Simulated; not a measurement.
TaC under changes of volume

One of the cells (10.985 Å³/atom); the others are scaled copies at fixed shape and fractional positions:

```
CELL_PARAMETERS angstrom
0.00000 2.22300 2.22300
2.22300 0.00000 2.22300
2.22300 2.22300 0.00000
ATOMIC_POSITIONS crystal
Ta 0.00000 0.00000 0.00000
C 0.50000 0.50000 0.50000
```

- Program: an electronic-structure code
- Functional: LDA
- Potentials or basis: all-electron LAPW, scalar-relativistic
- Cutoff: 330 eV (chosen from the basis error)
- Basis error allowed: 0.001 eV/atom
- k mesh: 10 × 10 × 10
- Occupations: fermi-dirac, width 0.05 eV
- Spin: no spin polarisation

| volume (Å³/atom) | energy over the lowest point (meV/atom) | pressure (GPa) |
| --- | --- | --- |
| 10.326 | ? | ? |
| 10.546 | 3.78 | 6.6 |
| 10.766 | 0.00 | -0.9 |
| 10.985 | 6.08 | -7.8 |
| 11.205 | 21.05 | -13.9 |
| 11.425 | 44.01 | -19.4 |
| 11.645 | 74.15 | -24.4 |

Q: What does the run at 10.326 Å³/atom give?

A: Energy over the lowest point 18.54 meV/atom; pressure 15.1 GPa.

Worked out: A Birch-Murnaghan fit of order 3 (a polynomial in V^(-2/3)) to the other rows has its minimum at 10.74 Å³/atom with B0 = V·E''(V) = 357 GPa and B' = 4.3. It gives 18.58 meV/atom at 10.326 Å³/atom, against the run's 18.54, and -dE/dV = 15.1 GPa, against 15.1.

Energies are extrapolated to zero smearing.

Timing: 7 timed runs behind this (LDA single point; inputs of 2 atoms) needed 12 to 14 s of wall time each (median 13 s), on one thread of Arm Neoverse V1. Launch command: `dft run input.yaml --threads 1 --pin off --max-ram 3072MiB --backend cpu --events-out ev --progress --plain --runs-dir out`. The hosts were shared, and the program was a development build.
